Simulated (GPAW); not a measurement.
Runs of GPAW 26.7.0 on TiRh. The cell holds a slab with vacuum, 8 atoms: a = 2.988 Å, b = 2.988 Å, c = 26.725 Å, α = 90.00°, β = 90.00°, γ = 90.00°. 

| level | potentials or basis | gap on the mesh (eV) | largest force (eV/Å) | work function (eV) |
| --- | --- | --- | --- | --- |
| RPBE | the program's PAW data sets (release 1.2.1) made for this functional, pw | none | 1.62 | 4.38 |
| LDA | the program's PAW data sets (release 1.2.1) made for this functional, pw | none | (b) | (a) |
| r2SCAN | GPAW PAW data sets (gpaw-data 1.2.1), pw | none | 1.76 | 4.49 |
| PBEsol | PAW data sets generated in the run's folder for this functional, pw | none | 1.71 | 4.67 |
| revPBE | the program's PAW data sets (release 1.2.1) made for this functional, pw | none | 1.63 | 4.40 |

Alike in all rows: task single point; no spin polarisation; cell the (0 0 1) slab of TiRh, cut from the database cell, not relaxed; k mesh 9 × 9 × 1; cutoff (eV) 450; smearing fermi-dirac 0.05 eV.

Estimate the missing entries.

(a) 4.94; (b) 2.02.

Caveats: the PAW data sets were made with another functional, which shifts forces and pressure a little (some runs).

A k mesh can miss the band edges, and the runs leave out spin-orbit coupling on Rh.

A gap of «none» marks a metal or a gap under the smearing width.

Runs at the PBE level aren't shown here.

Wall times with 8 atoms in the input: PBEsol single point, 7.5 min; RPBE single point, 8.6 min; LDA single point, 11 min; revPBE single point, 12 min; r2SCAN single point, 26 min. They ran on one thread of Arm Neoverse V1. This isn't a like-for-like benchmark. The hosts were shared, so the times are rough.
